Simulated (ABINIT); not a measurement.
A calculation with ABINIT 10.8.3 (patched build) of BaO (native input, structure from a POSCAR):

The input run.abi:

```
# Pseudopotentials
pp_dirpath "./"
pseudos "Ba.GGA_PBE-JTH.xml, O.GGA_PBE-JTH.xml"

# Structure
structure "poscar:POSCAR"
natom 4

# Plane-wave basis
ecut 23.0
pawecutdg 45.0

# k points
kptopt 1
ngkpt 8 8 4
nshiftk 1
shiftk 0.0 0.0 0.0

# Exchange and correlation
ixc 11

# Bands and occupations
nband 20
occopt 3
tsmear 0.05 eV

# SCF cycle
nstep 100
tolvrs 1.0e-9

# Output
iomode 3
prtwf 0
prtden 0
prteig 0
prtebands 0
enunit 2
```

POSCAR

```
BaO
1.0
    3.8186334614      0.0000000000      0.0000000000
   -1.9093167307      3.3070335853      0.0000000000
    0.0000000000      0.0000000000      6.6541991900
Ba O
2 2
Direct
    0.6666666667      0.3333333333      0.7500000000  Ba
    0.3333333333      0.6666666667      0.2500000000  Ba
    0.0000000000      0.0000000000      0.0000000000  O
    0.0000000000      0.0000000000      0.5000000000  O
```

Potentials or basis: JTH PAW PBE v2.0.

Run with:

```bash
$ abinit run.abi > log 2>&1
```

The cell comes from a database or a generator and needn't be the stable form of this composition.

Question: Write the same calculation in another form: ASE script, structure from a POSCAR.

Answer: As run:

Contents of run.py:

```python
import json, os
import numpy as np
from ase.units import GPa
from ase.calculators.abinit import Abinit, AbinitProfile
from ase.io import read

atoms = read('POSCAR')

profile = AbinitProfile(command='abinit', pp_paths=[os.path.abspath('pseudos')])
params = dict(
    pps='pawxml', xc='PBE',
    ecut=625.8619,
    pawecutdg=1224.5124,
    kptopt=1,
    ngkpt=[8, 8, 4],
    nshiftk=1,
    shiftk=[0.0, 0.0, 0.0],
    ixc=11,
    nband=20,
    occopt=3,
    tsmear=0.05,
    nstep=100,
    tolvrs=1e-09,
    prtwf=0,
    prtden=0,
)

atoms.calc = Abinit(profile=profile, directory='run', **params)
energy = atoms.get_potential_energy()
forces = atoms.get_forces()
stress = atoms.get_stress()
print(f'energy {energy:.6f} eV')
print('forces (eV/A)')
print(np.round(forces, 5))
print('stress (GPa, Voigt, tension positive)', np.round(stress / GPa, 4))
json.dump(dict(energy=energy, forces=forces.tolist(), stress=stress.tolist(), cell=atoms.cell.tolist(), frac=atoms.get_scaled_positions(wrap=False).tolist()), open('results.json', 'w'))
```

The input POSCAR:

```
BaO
1.0
    3.8186334614      0.0000000000      0.0000000000
   -1.9093167307      3.3070335853      0.0000000000
    0.0000000000      0.0000000000      6.6541991900
Ba O
2 2
Direct
    0.6666666667      0.3333333333      0.7500000000
    0.3333333333      0.6666666667      0.2500000000
    0.0000000000      0.0000000000      0.0000000000
    0.0000000000      0.0000000000      0.5000000000
```

Potentials or basis: JTH PAW PBE v2.0.

Command:

```console
$ python run.py
```

Both were run:

|  | native input, structure from a POSCAR | ASE script, structure from a POSCAR |
| --- | --- | --- |
| Pressure | 0.9 GPa | 0.9 GPa |
| Band gap on the k mesh | 2.40 eV, indirect (least direct gap 2.47 eV) | 2.40 eV, indirect (least direct gap 2.47 eV) |
| Valence electrons inside the program's atomic spheres | Ba 6.54; O 4.48 | Ba 6.54; O 4.48 |

Keys that steer only the numerical path or the files written may differ.

Caveat: this set's barium file shifts pressures by 1.5 GPa and gaps by 0.1 eV against other sets; spin-orbit coupling is left out, which moves the levels of the heavy elements.

Two timed runs behind this (PBE single point; inputs of 4 atoms) took 75 s of wall time each, on one thread of Arm Neoverse V1. The hosts were shared with other jobs, which can slow a run.
